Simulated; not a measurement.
## Electron masses and the choice of a transistor channel

Plane-wave DFT, PBE, scalar-relativistic PAW potentials, cutoff 420 eV, no spin-orbit coupling; no spin polarisation. Relaxed crystals whose conduction band edge is a single valley at Γ; masses by central differences along the Cartesian axes of the standard setting.

| crystal | gap (eV) | gap kind | m_x | m_y | m_z (mₑ) |
| --- | --- | --- | --- | --- | --- |
| SrSnO₃ (Pm-3m) | 1.02 | indirect | 0.179 | 0.179 | 0.179 |
| Ga₂O₃ (C2/m) | 2.01 | indirect | 0.22 | 0.231 | 0.211 |
| Si₃N₄ (P6_3/m) | 4.25 | indirect | 1.46 | 1.46 | 0.218 |
| TiO₂ (P4_2/mnm) | 1.86 | direct | 1.16 | 1.16 | 0.577 |

Problem. Take a film 7 nm thick, normal along z, current along x, at 300 K. Work out the injection velocity, the density-of-states capacitance and the confinement shift.

Solution. For a non-degenerate gas v_T = √(2k_BT/πm_x) = 5.38×10⁶ cm/s ÷ √(m_x/mₑ); one valley with both spins has C_Q = e²√(m_x m_y)/πħ² = 66.9 μF/cm² × √(m_x m_y)/mₑ; hard walls lift the first subband by ħ²π²/(2m_z t²) = 376 meV nm² ÷ (t² m_z/mₑ).
| crystal | v_T (10⁷ cm/s) | C_Q (μF/cm²) | shift (meV) |
| --- | --- | --- | --- |
| SrSnO₃ (Pm-3m) | 1.27 | 12.0 | 43 |
| Ga₂O₃ (C2/m) | 1.15 | 15.1 | 36 |
| Si₃N₄ (P6_3/m) | 0.45 | 97.7 | 35 |
| TiO₂ (P4_2/mnm) | 0.50 | 77.6 | 13 |

Problem. With a gate oxide of 1 nm equivalent thickness (3.45 μF/cm²), which gives the most current per gate overdrive in the ballistic limit?

Solution. The gate capacitance is the series value C_G = 1/(1/C_ox + 1/C_Q), and the current goes as C_G v_T: SrSnO₃ (Pm-3m) 1.00, Ga₂O₃ (C2/m) 0.95, TiO₂ (P4_2/mnm) 0.48, Si₃N₄ (P6_3/m) 0.44 (relative). For an isotropic mass C_G v_T peaks where C_Q = C_ox, at about 0.05 mₑ. This measure doesn't part those within 10 % of the top value: SrSnO₃ (Pm-3m), Ga₂O₃ (C2/m). C_Q is the degenerate value and v_T the non-degenerate one; at high drain bias only forward-going states fill, which halves C_Q, while degeneracy raises the velocity, so values within about 10 % of each other aren't ranked. Scattering and the charge centroid are left out, and so are side valleys, which confinement lifts less and can make the lowest. Members with gaps over 3 eV here are hard to dope and contact. In oxides whose conduction band is of d states, electrons tend to self-trap as polarons, and the band mass says little. Where the shift is under 25 meV (TiO₂ (P4_2/mnm)) higher subbands (the second lies three shifts above the first) fill in part at 300 K, so C_Q is larger than given. Semilocal functionals give gaps too small and so, as a rule, masses too light.

Cost: about 15 core-minutes for the runs cited, on Intel Xeon Platinum 8259CL (Skylake/Cascade Lake), Intel Xeon Platinum 8488C (Sapphire Rapids), Intel Xeon Processor @ 2.50GHz (Skylake/Cascade Lake) and other processors (shared hosts).